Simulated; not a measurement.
# Structures of ZrS3: which is lowest?

Plane-wave DFT with scalar-relativistic PAW potentials, cutoff 500 eV, Γ-centred meshes chosen by cell and gap, Gaussian smearing with energies taken to zero width. Every cell was relaxed (cell and atoms) in a run of its own, within the symmetry of its start. Functional: r2SCAN.

Relaxed structures (starts from databases or built by putting these elements on another compound's sites):
A. P2_1/m, 8 atoms in the computed cell, a = 5.185 Å, b = 3.650 Å, c = 9.247 Å, β = 97.4°; sites (symmetry × multiplicity) Zr m × 2, S m × 2 + m × 2 + m × 2; start: database
B. Pm-3n, 8 atoms in the computed cell, a = 5.070 Å; sites (symmetry × multiplicity) Zr m-3. × 2, S -4m.2 × 6; start: built

**Question.** Rank them by energy. Could pressure change the order?

**Answer.**
```csv
structure,group,E − E(lowest) (meV/atom),V (Å³/atom),gap on mesh (eV)
A,P2_1/m,0.0,21.69,1.50
B,Pm-3n,506,16.29,0.00
```

A is lowest, 506 meV/atom under B. B is denser by 5.40 Å³/atom, so pressure favours it: ΔE/ΔV, with ΔE in eV and 1 eV/Å³ = 160.2 GPa, gives about 15 GPa for equal enthalpy if both cells were rigid, a rough figure since the two compress differently. Without a dispersion term the weakly bound lowest cell is too large, so ΔV and this pressure are artefacts in part: a slight pressure closes the gap between layers first. Other structures may lie lower than all of these, and vibrations aren't counted.

Of two timed runs behind this (r2SCAN cell relaxation; inputs of 8 atoms), the shorter took 93 s of wall time and the longer 2.5 min, on 1 to 2 threads of Arm Neoverse V1 or Arm Neoverse V2. Launch command of the longer: `dft run input.yaml --threads 2 --pin off --max-ram 5120MiB --backend cpu --events-out ev --progress --plain --runs-dir out`. The hosts were shared, and the program was a development build.
